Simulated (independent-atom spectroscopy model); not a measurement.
Cu₂GeTe₃: photoelectron survey

Material: Cu₂GeTe₃, density 6.017 g/cm³ (from a DFT-relaxed cell). Simulated without chemical shifts from Dirac-Slater cross sections, dipole angular factors and TPP-2M paths; analyser transmission is flat. The TPP-2M gap parameter is set to 0, which shortens the paths if the solid is an insulator. Listed are full shells bound by more than 14 eV, with kinetic energy above 150 eV and area above 1 % of the strongest (a doublet is listed only if both partners pass the cuts on binding and kinetic energy, and then whole if its stronger partner passes 1 %); Auger lines and the 2s levels of N, O and F are left out, and shallow levels are bands in real solids.

Input settings:

```yaml
task: "xps"
elements: ["Cu", "Ge", "Te"]
counts: [2, 1, 3]
density: 6.017   # g/cm^3
photon_energy: 1486.7   # eV
source_analyser_angle: 54.7   # deg
valence_electrons: 44
tpp_gap_parameter: 0.0   # eV
```

Conditions: photon energy 1486.7 eV, 54.7° between source and analyser.

Peaks as binding energy (eV) (assignment, relative intensity): 29.2 (Ge 3d5/2, 2.2), 29.8 (Ge 3d3/2, 1.5), 40.4 (Te 4d5/2, 17.0), 41.9 (Te 4d3/2, 11.8), 75.1 (Cu 3p3/2, 8.6), 77.3 (Cu 3p1/2, 4.4), 103.3 (Te 4p, 23.9), 120.8 (Ge 3p3/2, 6.1), 122.5 (Cu 3s, 4.9), 124.9 (Ge 3p1/2, 3.2), 169.4 (Te 4s, 6.7), 180.1 (Ge 3s, 3.0), 573.0 (Te 3d5/2, 100.0), 583.4 (Te 3d3/2, 68.6), 820.8 (Te 3p3/2, 46.2), 870.8 (Te 3p1/2, 21.0), 932.7 (Cu 2p3/2, 43.4), 952.3 (Cu 2p1/2, 21.9), 1006.0 (Te 3s, 12.6), 1096.7 (Cu 2s, 11.5), 1217.0 (Ge 2p3/2, 19.4), 1248.1 (Ge 2p1/2, 9.3).

Question: How do the shares of the listed intensity compare with the atomic fractions?

Answer: Te: 68.8 % of the intensity, 50.0 % of the atoms; Cu: 21.2 % of the intensity, 33.3 % of the atoms; Ge: 10.0 % of the intensity, 16.7 % of the atoms. Subshell cross sections and mean free paths differ from peak to peak.
